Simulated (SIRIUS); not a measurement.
# CuNi (R-3m) in SIRIUS: reference runs, part 2 of 5

SIRIUS 7.12.0. Earlier steps stand in the parts before.

## Step 3: Equation of state, PBEsol, collinear spin, ferromagnetic start, 10.18 Å³/atom (volume scaled by 0.94)

sirius.json

```json
{
  "control": {
    "processing_unit": "cpu",
    "std_evp_solver_name": "lapack",
    "gen_evp_solver_name": "lapack",
    "verbosity": 2,
    "print_forces": false,
    "ortho_rf": true,
    "use_second_variation": true,
    "rmt_max": 3.0,
    "num_bands_to_print": 24,
    "save_wf": true
  },
  "parameters": {
    "electronic_structure_method": "full_potential_lapwlo",
    "xc_functionals": ["XC_GGA_X_PBE_SOL", "XC_GGA_C_PBE_SOL"],
    "core_relativity": "dirac",
    "valence_relativity": "iora",
    "num_fv_states": 34,
    "smearing": "fermi_dirac",
    "smearing_width": 0.0018374661,
    "pw_cutoff": 20,
    "gk_cutoff": 3.91,
    "lmax_apw": 10,
    "lmax_rho": 8,
    "lmax_pot": 8,
    "num_mag_dims": 1,
    "auto_rmt": 0,
    "ngridk": [12, 12, 12],
    "shiftk": [0, 0, 0],
    "num_dft_iter": 80,
    "energy_tol": 1e-07,
    "density_tol": 1e-05,
    "use_symmetry": true
  },
  "settings": {"tol_ne": 1e-10},
  "iterative_solver": {"type": "exact"},
  "mixer": {"type": "anderson", "beta": 0.4, "max_history": 8},
  "unit_cell": {
    "lattice_vectors": [
      [2.2935477156, 1.3241803909, 7.5369858776],
      [-2.2935477156, 1.3241803909, 7.5369858776],
      [0.0, -2.6483607818, 7.5369858776]
    ],
    "atom_types": ["Cu", "Ni"],
    "atom_files": {"Cu": "Cu.json", "Ni": "Ni.json"},
    "atoms": {"Cu": [[0.0, 0.0, 0.0, 0.0, 0.0, 0.6]], "Ni": [[0.5, 0.5, 0.5, 0.0, 0.0, 1.0]]}
  }
}
```

Cu.json

```json
{
  "name": "copper",
  "symbol": "Cu",
  "number": 29,
  "mass": 63.546,
  "rmin": 1e-06,
  "rmt": 2.25,
  "nrmt": 800,
  "rinf": 15.61,
  "core": "1s2s2p",
  "valence": [
    {"basis": [{"enu": 0.1, "dme": 0, "n": 0, "auto": 0}, {"enu": 0.1, "dme": 1, "n": 0, "auto": 0}]},
    {"l": 0, "n": 1, "basis": [{"enu": 0.2, "dme": 0, "n": 0, "auto": 0}]},
    {"l": 1, "n": 2, "basis": [{"enu": 0.2, "dme": 0, "n": 0, "auto": 0}]},
    {"l": 2, "n": 3, "basis": [{"enu": 0.2, "dme": 0, "n": 0, "auto": 0}]},
    {"l": 3, "n": 4, "basis": [{"enu": 0.2, "dme": 0, "n": 0, "auto": 0}]}
  ],
  "lo": [
    {"l": 0, "basis": [{"enu": 0.2, "dme": 0, "n": 0, "auto": 0}, {"enu": 0.2, "dme": 1, "n": 0, "auto": 0}]},
    {
      "l": 0,
      "basis": [{"enu": -3.8059, "dme": 0, "n": 3, "auto": 1}, {"enu": -3.8059, "dme": 1, "n": 3, "auto": 1}]
    },
    {"l": 0, "basis": [{"enu": -3.8059, "dme": 1, "n": 3, "auto": 1}, {"enu": 0.2, "dme": 0, "n": 0, "auto": 0}]},
    {"l": 0, "basis": [{"enu": 0.2, "dme": 0, "n": 0, "auto": 0}, {"enu": 3.3605, "dme": 0, "n": 0, "auto": 0}]},
    {"l": 1, "basis": [{"enu": 0.2, "dme": 0, "n": 0, "auto": 0}, {"enu": 0.2, "dme": 1, "n": 0, "auto": 0}]},
    {
      "l": 1,
      "basis": [{"enu": -2.2653, "dme": 0, "n": 3, "auto": 1}, {"enu": -2.2653, "dme": 1, "n": 3, "auto": 1}]
    },
    {"l": 1, "basis": [{"enu": -2.2653, "dme": 1, "n": 3, "auto": 1}, {"enu": 0.2, "dme": 0, "n": 0, "auto": 0}]},
    {"l": 1, "basis": [{"enu": 0.2, "dme": 0, "n": 0, "auto": 0}, {"enu": 3.8346, "dme": 0, "n": 0, "auto": 0}]},
    {"l": 2, "basis": [{"enu": 0.2, "dme": 0, "n": 0, "auto": 0}, {"enu": 0.2, "dme": 1, "n": 0, "auto": 0}]},
    {"l": 2, "basis": [{"enu": 0.2, "dme": 1, "n": 0, "auto": 0}, {"enu": 0.2, "dme": 2, "n": 0, "auto": 0}]},
    {"l": 2, "basis": [{"enu": 0.2, "dme": 0, "n": 0, "auto": 0}, {"enu": 3.2815, "dme": 0, "n": 0, "auto": 0}]},
    {"l": 3, "basis": [{"enu": 0.2, "dme": 0, "n": 0, "auto": 0}, {"enu": 0.2, "dme": 1, "n": 0, "auto": 0}]},
    {"l": 3, "basis": [{"enu": 0.2, "dme": 0, "n": 0, "auto": 0}, {"enu": 3.637, "dme": 0, "n": 0, "auto": 0}]}
  ],
  "free_atom": [... radial grid and density of the free atom, the start of the SCF ...]
}
```

Ni.json

```json
{
  "name": "nickel",
  "symbol": "Ni",
  "number": 28,
  "mass": 58.6934,
  "rmin": 1e-06,
  "rmt": 2.25,
  "nrmt": 800,
  "rinf": 14.89,
  "core": "1s2s2p",
  "valence": [
    {"basis": [{"enu": 0.1, "dme": 0, "n": 0, "auto": 0}, {"enu": 0.1, "dme": 1, "n": 0, "auto": 0}]},
    {"l": 0, "n": 1, "basis": [{"enu": 0.2, "dme": 0, "n": 0, "auto": 0}]},
    {"l": 1, "n": 2, "basis": [{"enu": 0.2, "dme": 0, "n": 0, "auto": 0}]},
    {"l": 2, "n": 3, "basis": [{"enu": 0.189, "dme": 0, "n": 0, "auto": 0}]},
    {"l": 3, "n": 4, "basis": [{"enu": 0.2, "dme": 0, "n": 0, "auto": 0}]}
  ],
  "lo": [
    {"l": 0, "basis": [{"enu": 0.2, "dme": 0, "n": 0, "auto": 0}, {"enu": 0.2, "dme": 1, "n": 0, "auto": 0}]},
    {
      "l": 0,
      "basis": [{"enu": -3.6366, "dme": 0, "n": 3, "auto": 1}, {"enu": -3.6366, "dme": 1, "n": 3, "auto": 1}]
    },
    {"l": 0, "basis": [{"enu": -3.6366, "dme": 1, "n": 3, "auto": 1}, {"enu": 0.2, "dme": 0, "n": 0, "auto": 0}]},
    {"l": 0, "basis": [{"enu": 0.2, "dme": 0, "n": 0, "auto": 0}, {"enu": 3.3605, "dme": 0, "n": 0, "auto": 0}]},
    {"l": 1, "basis": [{"enu": 0.2, "dme": 0, "n": 0, "auto": 0}, {"enu": 0.2, "dme": 1, "n": 0, "auto": 0}]},
    {
      "l": 1,
      "basis": [{"enu": -2.2009, "dme": 0, "n": 3, "auto": 1}, {"enu": -2.2009, "dme": 1, "n": 3, "auto": 1}]
    },
    {"l": 1, "basis": [{"enu": -2.2009, "dme": 1, "n": 3, "auto": 1}, {"enu": 0.2, "dme": 0, "n": 0, "auto": 0}]},
    {"l": 1, "basis": [{"enu": 0.2, "dme": 0, "n": 0, "auto": 0}, {"enu": 3.8346, "dme": 0, "n": 0, "auto": 0}]},
    {"l": 2, "basis": [{"enu": 0.189, "dme": 0, "n": 0, "auto": 0}, {"enu": 0.189, "dme": 1, "n": 0, "auto": 0}]},
    {"l": 2, "basis": [{"enu": 0.189, "dme": 1, "n": 0, "auto": 0}, {"enu": 0.189, "dme": 2, "n": 0, "auto": 0}]},
    {
      "l": 2,
      "basis": [{"enu": 0.189, "dme": 0, "n": 0, "auto": 0}, {"enu": 3.2705, "dme": 0, "n": 0, "auto": 0}]
    },
    {"l": 3, "basis": [{"enu": 0.2, "dme": 0, "n": 0, "auto": 0}, {"enu": 0.2, "dme": 1, "n": 0, "auto": 0}]},
    {"l": 3, "basis": [{"enu": 0.2, "dme": 0, "n": 0, "auto": 0}, {"enu": 3.637, "dme": 0, "n": 0, "auto": 0}]}
  ],
  "free_atom": [... radial grid and density of the free atom, the start of the SCF ...]
}
```

sirius_start.json

```json
{
  "control": {
    "processing_unit": "cpu",
    "std_evp_solver_name": "lapack",
    "gen_evp_solver_name": "lapack",
    "verbosity": 1,
    "print_forces": false,
    "ortho_rf": true,
    "use_second_variation": true,
    "rmt_max": 3.0,
    "num_bands_to_print": 24,
    "save_wf": false
  },
  "parameters": {
    "electronic_structure_method": "full_potential_lapwlo",
    "xc_functionals": ["XC_LDA_X", "XC_LDA_C_PW"],
    "core_relativity": "dirac",
    "valence_relativity": "iora",
    "num_fv_states": 34,
    "smearing": "fermi_dirac",
    "smearing_width": 0.0055123983,
    "pw_cutoff": 20,
    "gk_cutoff": 3.13,
    "lmax_apw": 10,
    "lmax_rho": 8,
    "lmax_pot": 8,
    "num_mag_dims": 1,
    "auto_rmt": 0,
    "ngridk": [5, 5, 5],
    "shiftk": [0, 0, 0],
    "num_dft_iter": 30,
    "energy_tol": 0.01,
    "density_tol": 0.05,
    "use_symmetry": true
  },
  "settings": {"tol_ne": 1e-10},
  "iterative_solver": {"type": "exact"},
  "mixer": {"type": "anderson", "beta": 0.4, "max_history": 8},
  "unit_cell": {
    "lattice_vectors": [
      [2.2935477156, 1.3241803909, 7.5369858776],
      [-2.2935477156, 1.3241803909, 7.5369858776],
      [0.0, -2.6483607818, 7.5369858776]
    ],
    "atom_types": ["Cu", "Ni"],
    "atom_files": {"Cu": "Cu.json", "Ni": "Ni.json"},
    "atoms": {"Cu": [[0.0, 0.0, 0.0, 0.0, 0.0, 0.6]], "Ni": [[0.5, 0.5, 0.5, 0.0, 0.0, 1.0]]}
  }
}
```

Potentials or basis: all-electron FP-LAPW, apw+lo standard.

The run is started by

```sh
$ OMP_NUM_THREADS=1 sirius.scf --input=sirius_start.json --output=start.json
$ OMP_NUM_THREADS=1 sirius.scf --input=sirius.json --output=output.json --task=1
```

It took 4.7 min on 1 thread of Arm Neoverse V1, shared host; peak memory 1 GiB.

The run converged. Its results:

| Property | Result |
| --- | --- |
| Free energy | -86348.5533 eV |
| Band gap on the k mesh | none (metal or under the smearing width) |
| Net moment | 0.00 μB per cell |
| All electrons inside the program's atomic spheres | Cu 28.15; Ni 27.14 (radii Cu 2.25, Ni 2.25 bohr) |

## Step 4: Equation of state, PBEsol, collinear spin, ferromagnetic start, 10.39 Å³/atom (volume scaled by 0.96)

sirius.json: that of step 3 with these lines changed.

```diff
@@ -40,5 +40,5 @@
     "lattice_vectors": [
-      [2.2935477156, 1.3241803909, 7.5369858776],
-      [-2.2935477156, 1.3241803909, 7.5369858776],
-      [0.0, -2.6483607818, 7.5369858776]
+      [2.3096999922, 1.3335059121, 7.5900649915],
+      [-2.3096999922, 1.3335059121, 7.5900649915],
+      [0.0, -2.6670118244, 7.5900649915]
     ],
```

Cu.json is that of step 3.

Ni.json is that of step 3.

sirius_start.json: that of step 3 with these lines changed.

```diff
@@ -40,5 +40,5 @@
     "lattice_vectors": [
-      [2.2935477156, 1.3241803909, 7.5369858776],
-      [-2.2935477156, 1.3241803909, 7.5369858776],
-      [0.0, -2.6483607818, 7.5369858776]
+      [2.3096999922, 1.3335059121, 7.5900649915],
+      [-2.3096999922, 1.3335059121, 7.5900649915],
+      [0.0, -2.6670118244, 7.5900649915]
     ],
```

The run is started by

```sh
$ OMP_NUM_THREADS=1 sirius.scf --input=sirius_start.json --output=start.json
$ OMP_NUM_THREADS=1 sirius.scf --input=sirius.json --output=output.json --task=1
```

It took 4.5 min on 1 thread of Arm Neoverse V1, shared host; peak memory 1 GiB.

It converged, with:

```
Free energy                                       : -86348.5798 eV
Band gap on the k mesh                            : none (metal or under the smearing width)
Net moment                                        : 0.00 μB per cell
All electrons inside the program's atomic spheres : Cu 28.11; Ni 27.10 (radii Cu 2.25, Ni 2.25 bohr)
```

## Step 5: Equation of state, PBEsol, collinear spin, ferromagnetic start, 10.61 Å³/atom (volume scaled by 0.98)

sirius.json: that of step 4 with these lines changed.

```diff
@@ -40,5 +40,5 @@
     "lattice_vectors": [
-      [2.3096999922, 1.3335059121, 7.5900649915],
-      [-2.3096999922, 1.3335059121, 7.5900649915],
-      [0.0, -2.6670118244, 7.5900649915]
+      [2.3256294611, 1.3427027953, 7.6424119215],
+      [-2.3256294611, 1.3427027953, 7.6424119215],
+      [0.0, -2.6854055906, 7.6424119215]
     ],
```

Cu.json

```json
{
  "name": "copper",
  "symbol": "Cu",
  "number": 29,
  "mass": 63.546,
  "rmin": 1e-06,
  "rmt": 2.25,
  "nrmt": 800,
  "rinf": 15.61,
  "core": "1s2s2p",
  "valence": [
    {"basis": [{"enu": 0.08, "dme": 0, "n": 0, "auto": 0}, {"enu": 0.08, "dme": 1, "n": 0, "auto": 0}]},
    {"l": 0, "n": 1, "basis": [{"enu": 0.18, "dme": 0, "n": 0, "auto": 0}]},
    {"l": 1, "n": 2, "basis": [{"enu": 0.18, "dme": 0, "n": 0, "auto": 0}]},
    {"l": 2, "n": 3, "basis": [{"enu": 0.18, "dme": 0, "n": 0, "auto": 0}]},
    {"l": 3, "n": 4, "basis": [{"enu": 0.18, "dme": 0, "n": 0, "auto": 0}]}
  ],
  "lo": [
    {"l": 0, "basis": [{"enu": 0.18, "dme": 0, "n": 0, "auto": 0}, {"enu": 0.18, "dme": 1, "n": 0, "auto": 0}]},
    {
      "l": 0,
      "basis": [{"enu": -3.8259, "dme": 0, "n": 3, "auto": 1}, {"enu": -3.8259, "dme": 1, "n": 3, "auto": 1}]
    },
    {
      "l": 0,
      "basis": [{"enu": -3.8259, "dme": 1, "n": 3, "auto": 1}, {"enu": 0.18, "dme": 0, "n": 0, "auto": 0}]
    },
    {"l": 0, "basis": [{"enu": 0.18, "dme": 0, "n": 0, "auto": 0}, {"enu": 3.3405, "dme": 0, "n": 0, "auto": 0}]},
    {"l": 1, "basis": [{"enu": 0.18, "dme": 0, "n": 0, "auto": 0}, {"enu": 0.18, "dme": 1, "n": 0, "auto": 0}]},
    {
      "l": 1,
      "basis": [{"enu": -2.2853, "dme": 0, "n": 3, "auto": 1}, {"enu": -2.2853, "dme": 1, "n": 3, "auto": 1}]
    },
    {
      "l": 1,
      "basis": [{"enu": -2.2853, "dme": 1, "n": 3, "auto": 1}, {"enu": 0.18, "dme": 0, "n": 0, "auto": 0}]
    },
    {"l": 1, "basis": [{"enu": 0.18, "dme": 0, "n": 0, "auto": 0}, {"enu": 3.8146, "dme": 0, "n": 0, "auto": 0}]},
    {"l": 2, "basis": [{"enu": 0.18, "dme": 0, "n": 0, "auto": 0}, {"enu": 0.18, "dme": 1, "n": 0, "auto": 0}]},
    {"l": 2, "basis": [{"enu": 0.18, "dme": 1, "n": 0, "auto": 0}, {"enu": 0.18, "dme": 2, "n": 0, "auto": 0}]},
    {"l": 2, "basis": [{"enu": 0.18, "dme": 0, "n": 0, "auto": 0}, {"enu": 3.2615, "dme": 0, "n": 0, "auto": 0}]},
    {"l": 3, "basis": [{"enu": 0.18, "dme": 0, "n": 0, "auto": 0}, {"enu": 0.18, "dme": 1, "n": 0, "auto": 0}]},
    {"l": 3, "basis": [{"enu": 0.18, "dme": 0, "n": 0, "auto": 0}, {"enu": 3.617, "dme": 0, "n": 0, "auto": 0}]}
  ],
  "free_atom": [... radial grid and density of the free atom, the start of the SCF ...]
}
```

Ni.json

```json
{
  "name": "nickel",
  "symbol": "Ni",
  "number": 28,
  "mass": 58.6934,
  "rmin": 1e-06,
  "rmt": 2.25,
  "nrmt": 800,
  "rinf": 14.89,
  "core": "1s2s2p",
  "valence": [
    {"basis": [{"enu": 0.08, "dme": 0, "n": 0, "auto": 0}, {"enu": 0.08, "dme": 1, "n": 0, "auto": 0}]},
    {"l": 0, "n": 1, "basis": [{"enu": 0.18, "dme": 0, "n": 0, "auto": 0}]},
    {"l": 1, "n": 2, "basis": [{"enu": 0.18, "dme": 0, "n": 0, "auto": 0}]},
    {"l": 2, "n": 3, "basis": [{"enu": 0.1691, "dme": 0, "n": 0, "auto": 0}]},
    {"l": 3, "n": 4, "basis": [{"enu": 0.18, "dme": 0, "n": 0, "auto": 0}]}
  ],
  "lo": [
    {"l": 0, "basis": [{"enu": 0.18, "dme": 0, "n": 0, "auto": 0}, {"enu": 0.18, "dme": 1, "n": 0, "auto": 0}]},
    {
      "l": 0,
      "basis": [{"enu": -3.6566, "dme": 0, "n": 3, "auto": 1}, {"enu": -3.6566, "dme": 1, "n": 3, "auto": 1}]
    },
    {
      "l": 0,
      "basis": [{"enu": -3.6566, "dme": 1, "n": 3, "auto": 1}, {"enu": 0.18, "dme": 0, "n": 0, "auto": 0}]
    },
    {"l": 0, "basis": [{"enu": 0.18, "dme": 0, "n": 0, "auto": 0}, {"enu": 3.3405, "dme": 0, "n": 0, "auto": 0}]},
    {"l": 1, "basis": [{"enu": 0.18, "dme": 0, "n": 0, "auto": 0}, {"enu": 0.18, "dme": 1, "n": 0, "auto": 0}]},
    {
      "l": 1,
      "basis": [{"enu": -2.2209, "dme": 0, "n": 3, "auto": 1}, {"enu": -2.2209, "dme": 1, "n": 3, "auto": 1}]
    },
    {
      "l": 1,
      "basis": [{"enu": -2.2209, "dme": 1, "n": 3, "auto": 1}, {"enu": 0.18, "dme": 0, "n": 0, "auto": 0}]
    },
    {"l": 1, "basis": [{"enu": 0.18, "dme": 0, "n": 0, "auto": 0}, {"enu": 3.8146, "dme": 0, "n": 0, "auto": 0}]},
    {
      "l": 2,
      "basis": [{"enu": 0.1691, "dme": 0, "n": 0, "auto": 0}, {"enu": 0.1691, "dme": 1, "n": 0, "auto": 0}]
    },
    {
      "l": 2,
      "basis": [{"enu": 0.1691, "dme": 1, "n": 0, "auto": 0}, {"enu": 0.1691, "dme": 2, "n": 0, "auto": 0}]
    },
    {
      "l": 2,
      "basis": [{"enu": 0.1691, "dme": 0, "n": 0, "auto": 0}, {"enu": 3.2505, "dme": 0, "n": 0, "auto": 0}]
    },
    {"l": 3, "basis": [{"enu": 0.18, "dme": 0, "n": 0, "auto": 0}, {"enu": 0.18, "dme": 1, "n": 0, "auto": 0}]},
    {"l": 3, "basis": [{"enu": 0.18, "dme": 0, "n": 0, "auto": 0}, {"enu": 3.617, "dme": 0, "n": 0, "auto": 0}]}
  ],
  "free_atom": [... radial grid and density of the free atom, the start of the SCF ...]
}
```

sirius_start.json: that of step 4 with these lines changed.

```diff
@@ -40,5 +40,5 @@
     "lattice_vectors": [
-      [2.3096999922, 1.3335059121, 7.5900649915],
-      [-2.3096999922, 1.3335059121, 7.5900649915],
-      [0.0, -2.6670118244, 7.5900649915]
+      [2.3256294611, 1.3427027953, 7.6424119215],
+      [-2.3256294611, 1.3427027953, 7.6424119215],
+      [0.0, -2.6854055906, 7.6424119215]
     ],
```

The run is started by

```sh
$ OMP_NUM_THREADS=1 sirius.scf --input=sirius_start.json --output=start.json
$ OMP_NUM_THREADS=1 sirius.scf --input=sirius.json --output=output.json --task=1
```

Run time: 4.6 min. Hardware: 1 thread of Arm Neoverse V1, shared host; peak memory 1 GiB.

It converged, with:

* Free energy: -86348.5928 eV
* Band gap on the k mesh: none (metal or under the smearing width)
* Net moment: 0.00 μB per cell
* All electrons inside the program's atomic spheres: Cu 28.08; Ni 27.07 (radii Cu 2.25, Ni 2.25 bohr)

[end of part 2 of 5]
